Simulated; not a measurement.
A plane-wave DFT run (scalar-relativistic PAW potentials unless the input names others): input and command.

```yaml
crystal:
  lattice:
    - [-1.9190074115, 1.9190074115, 3.4490996334]
    - [1.9190074115, -1.9190074115, 3.4490996334]
    - [1.9190074115, 1.9190074115, -3.4490996334]
  atoms:
    - { symbol: Ba, position: [0.0, 0.0, 0.0] }
    - { symbol: O, position: [0.39166423, 0.39166423, 0.0] }
    - { symbol: O, position: [0.60833577, 0.60833577, 0.0] }
basis:
  ecutwfc: 420
kpoints:
  mp_grid: { grid: [5, 5, 5] }
hamiltonian:
  xc: pbesol
scf:
  occupations: { method: gaussian, width: 0.02 }
  mixing: { preconditioner: kerker }
output:
  forces: true
  eigenvalues: true
  stress: true
relax:
  adjacent_minimum: "off"
  f_tol: 0.005
  max_steps: 80
  cell: { stress_tol: 0.05 }
```

```bash
dft run input.yaml --threads 1 --pin off --max-ram 1331MiB --backend cpu --events-out ev --progress --plain --runs-dir out
```

Abridged log:
```
Basis set: ecut = 420 eV, 1007 PW (Γ), exchange–correlation on 60×60×60 points (8 copies of the dense FFT grid, shifted against one another)
Bands: 15, of which v1, the nominal top of the filled ones, is band 11 counted from 1 (10 counted from 0)
Symmetry: 16 space group operations
k-points: 18 of 125
SCF iter   1: F=—  HF=-6985.115785 eV  |F-HF|=—  |Δ(HF+E_count)|=         —  Δρ=1.39e-2  dr2=7.77e-2  ethr=1.77e-3  ⟨swp⟩=8.3  Hψ=1993  notcnv=0
SCF iter   2: F=—  HF=-6985.094604 eV  |F-HF|=—  |Δ(HF+E_count)|=   2.12e-2  Δρ=2.65e-3  dr2=3.32e-3  ethr=3.53e-4  ⟨swp⟩=2.4  Hψ=572  notcnv=0
SCF iter   3: F=—  HF=-6985.094775 eV  |F-HF|=—  |Δ(HF+E_count)|=   1.71e-4  Δρ=1.36e-3  dr2=6.60e-4  ethr=1.51e-5  ⟨swp⟩=2.6  Hψ=451  notcnv=0
SCF iter   4: F=—  HF=-6985.095092 eV  |F-HF|=—  |Δ(HF+E_count)|=   3.17e-4  Δρ=2.39e-4  dr2=4.54e-5  ethr=3.00e-6  ⟨swp⟩=3.0  Hψ=522  notcnv=0
SCF iter   5: F=—  HF=-6985.095104 eV  |F-HF|=—  |Δ(HF+E_count)|=   1.25e-5  Δρ=1.29e-4  dr2=7.55e-6  ethr=2.07e-7  ⟨swp⟩=2.0  Hψ=432  notcnv=0
SCF iter   6: F=—  HF=-6985.095103 eV  |F-HF|=—  |Δ(HF+E_count)|=   9.43e-7  Δρ=2.01e-5  dr2=3.22e-7  ethr=3.43e-8  ⟨swp⟩=2.0  Hψ=353  notcnv=0
SCF iter   7: F=-6985.095103 eV  HF=-6985.095103 eV  |F-HF|=4.04e-9  |Δ(HF+E_count)|=   9.27e-8  Δρ=4.81e-6  dr2=1.44e-8  ethr=4.55e-10  ⟨swp⟩=5.6  Hψ=1313  notcnv=0
SCF 1 converged in 7 iterations: F = -6985.095103 eV  dr2 = 1.44e-8
relax step   1: F+E_penalty+E_count = -6985.09510344 eV  Δ(F+E_penalty+E_count) = +0.000e0 eV  max|allowed force component| = 4.316e-1 eV/Å  Δτ_max = 0.0000 Å  P = -4.329 GPa  Ω = 50.806 Å³  (7 SCF iters, dr2 threshold 1.00e-7 eV, accepted)
Crystal: 3 atoms, lattice volume = 44.361 Å³
Basis set: ecut = 420 eV, 847 PW (Γ), exchange–correlation on 60×60×60 points (8 copies of the dense FFT grid, shifted against one another)
Initial density: handed on by an earlier stage of this run
Initial wavefunctions: those handed on with the density
SCF iter   1: F=—  HF=-6985.060164 eV  |F-HF|=—  |Δ(HF+E_count)|=         —  Δρ=1.38e-2  dr2=5.66e-2  ethr=2.63e-4  ⟨swp⟩=1.0  Hψ=2196  notcnv=0
   ...
SCF iter   4: F=—  HF=-6985.133896 eV  |F-HF|=—  |Δ(HF+E_count)|=   3.96e-7  Δρ=3.02e-5  dr2=4.97e-7  ethr=1.30e-8  ⟨swp⟩=2.4  Hψ=357  notcnv=0
SCF iter   5: F=-6985.133896 eV  HF=-6985.133896 eV  |F-HF|=9.08e-9  |Δ(HF+E_count)|=   3.83e-8  Δρ=7.30e-6  dr2=2.38e-8  ethr=1.36e-9  ⟨swp⟩=5.1  Hψ=1304  notcnv=0
SCF 8 converged in 5 iterations: F = -6985.133896 eV  dr2 = 2.38e-8
relax step   8: F+E_penalty+E_count = -6985.13389581 eV  Δ(F+E_penalty+E_count) = -5.960e-4 eV  max|allowed force component| = 5.274e-4 eV/Å  Δτ_max = 0.0013 Å  P = -0.010 GPa  Ω = 48.097 Å³  energy of the carried Pulay correction = +4.316e-4 eV  (5 SCF iters, dr2 threshold 3.00e-7 eV, accepted)
SCF iter   1: F=—  HF=-6985.133440 eV  |F-HF|=—  |Δ(HF+E_count)|=         —  Δρ=2.52e-5  dr2=6.47e-8  ethr=1.11e-6  ⟨swp⟩=2.2  Hψ=2582  notcnv=0
SCF iter   2: F=—  HF=-6985.133435 eV  |F-HF|=—  |Δ(HF+E_count)|=   5.34e-6  Δρ=1.24e-5  dr2=2.07e-8  ethr=2.94e-10  ⟨swp⟩=2.2  Hψ=483  notcnv=0
SCF iter   3: F=—  HF=-6985.133435 eV  |F-HF|=—  |Δ(HF+E_count)|=   2.33e-8  Δρ=2.41e-6  dr2=3.59e-9  ethr=9.42e-11  ⟨swp⟩=2.3  Hψ=449  notcnv=0
SCF iter   4: F=—  HF=-6985.133435 eV  |F-HF|=—  |Δ(HF+E_count)|=   1.31e-9  Δρ=1.01e-6  dr2=5.85e-10  ethr=1.63e-11  ⟨swp⟩=2.6  Hψ=444  notcnv=0
SCF iter   5: F=—  HF=-6985.133435 eV  |F-HF|=—  |Δ(HF+E_count)|=  1.32e-10  Δρ=8.49e-7  dr2=2.43e-10  ethr=2.66e-12  ⟨swp⟩=2.0  Hψ=432  notcnv=0
SCF iter   6: F=-6985.133435 eV  HF=-6985.133435 eV  |F-HF|=3.64e-12  |Δ(HF+E_count)|=  6.00e-11  Δρ=4.71e-8  dr2=1.19e-12  ethr=1.00e-12  ⟨swp⟩=4.7  Hψ=1315  notcnv=0
SCF 9 converged in 6 iterations: F = -6985.133435 eV  dr2 = 1.19e-12
SCF converged after 6 iterations
Free energy (F): -6985.133435 eV
Harris-Foulkes:  -6985.133435 eV  (|F-HF|=3.64e-12)
Internal energy: -6985.133435 eV  (E = F + TS)
E sigma→0 (E₀):  -6985.133435 eV
Fermi energy:    9.931832 eV
--- Forces (eV/Å), atoms counted from 1 ---
  atom   1  Ba     0.00000000     0.00000000     0.00000000
  atom   2  O      0.00000000     0.00000000     0.00076196
  atom   3  O      0.00000000     0.00000000    -0.00076196
--- Stress (GPa, compression-positive) ---
       -0.009941       0.000000       0.000000
        0.000000      -0.009941       0.000000
        0.000000       0.000000      -0.027041
  P = ⅓ Tr σ = -0.0156 GPa (-0.156 kbar)
--- Relaxed structure (7 steps of the walk, 6 accepted, 2 SCFs on fresh bases) ---
  F+E_penalty+E_count = -6985.13343456 eV   max|allowed force component| = 7.620e-4 eV/Å   (the final SCF, on the basis selected at the relaxed cell)
  cell:  # Å, volume = 48.0973 Å³
    - [-1.88682755, 1.88682755, 3.37751028]
    - [1.88682755, -1.88682755, 3.37751028]
    - [1.88682755, 1.88682755, -3.37751028]
  atoms:
    - { symbol: Ba, position: [0.0, 0.0, 0.0] }
    - { symbol: O, position: [0.39124695, 0.39124695, 0.0] }
    - { symbol: O, position: [0.60875304, 0.60875304, 0.0] }
```

Apart from outputs and empty bands, the input differs from a reference run on usual settings in scf.mixing.preconditioner: not typed → "kerker"; kpoints.mp_grid.grid: [10, 10, 10] → [5, 5, 5]. The reference, at the same start, ended its own course with a relaxed volume of 16.03 Å³/atom, pressure -0.02 GPa, largest force 0.001 eV/Å, gap on the mesh 2.06 eV. This run converged in 54 SCF iterations over all its steps (reference: 56) with an energy at zero smearing 0.06 meV/atom below the reference's, a relaxed volume of 16.03 Å³/atom, pressure -0.02 GPa, largest force 0.001 eV/Å, gap on the mesh 2.22 eV. Its k mesh is looser than usual, yet energy, pressure and forces hardly moved.

Time and hardware: of two timed runs behind this (inputs of 3 atoms), the shorter took 20 s of wall time and the longer 88 s, on one thread (processor not recorded). For example: PBEsol cell relaxation, 88 s. The program was a development build.
